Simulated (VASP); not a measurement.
Runs of VASP 6.6.1 on NaFeO2. The structure is trigonal, space group R-3m (No. 166). The conventional cell has a = 3.018 Å, b = 3.018 Å, c = 16.011 Å, α = 90.00°, β = 90.00°, γ = 120.00°. Fe (site symmetry -3m) is surrounded by 6 O at 2.06 Å. Around Na (site symmetry -3m) lie 6 O at 2.35 Å. O (site symmetry 3m) has 3 Fe at 2.06 Å and 3 Na at 2.35 Å as nearest neighbours. The cell is a database's computed one.

| level | potentials or basis | moment (μB) |
| --- | --- | --- |
| PBEsol | VASP PAW PBE potentials, release 64 (Fe, Na_pv, O) | 4.66 |
| revPBE | VASP PAW PBE potentials, release 64 (Fe, Na_pv, O) | 4.85 |
| LDA | VASP PAW LDA potentials, release 64 (Fe, Na_pv, O) | 2.54 |
| BLYP | VASP PAW PBE potentials, release 64 (Fe, Na_pv, O) | 4.57 |
| PW91 | VASP PAW PBE potentials, release 64 (Fe, Na_pv, O) | (a) |
| RPBE | VASP PAW PBE potentials, release 64 (Fe, Na_pv, O) | (b) |
| r2SCAN | VASP PAW PBE potentials, release 64 (Fe, Na_pv, O) | (c) |
| AM05 | VASP PAW PBE potentials, release 64 (Fe, Na_pv, O) | 4.65 |

Alike in all rows: task band structure; spin collinear, ferromagnetic start; cell as given; k mesh 7 × 7 × 7; cutoff (eV) 520; smearing fermi-dirac 0.05 eV.

**Question.** Fill in the values left out.

**Answer.** (a) 4.43; (b) 4.87; (c) 5.00.

Caveats: a cell with one magnetic atom can't hold antiferromagnetic order, which such compounds often take.

Runs at the PBE level aren't shown here.

Timing: 8 timed runs behind this (inputs of 4 atoms) took 5.4 to 24 min of wall time each (median 6.6 min), on one MPI rank of Intel Xeon Platinum 8559C (Emerald Rapids). Of these: PBEsol band structure, 5.4 min; RPBE band structure, 5.8 min; revPBE band structure, 6.3 min; BLYP band structure, 6.9 min; LDA band structure, 13 min; r2SCAN band structure, 24 min. The times give a sense of scale, and aren't a controlled comparison. The hosts were shared with other jobs.
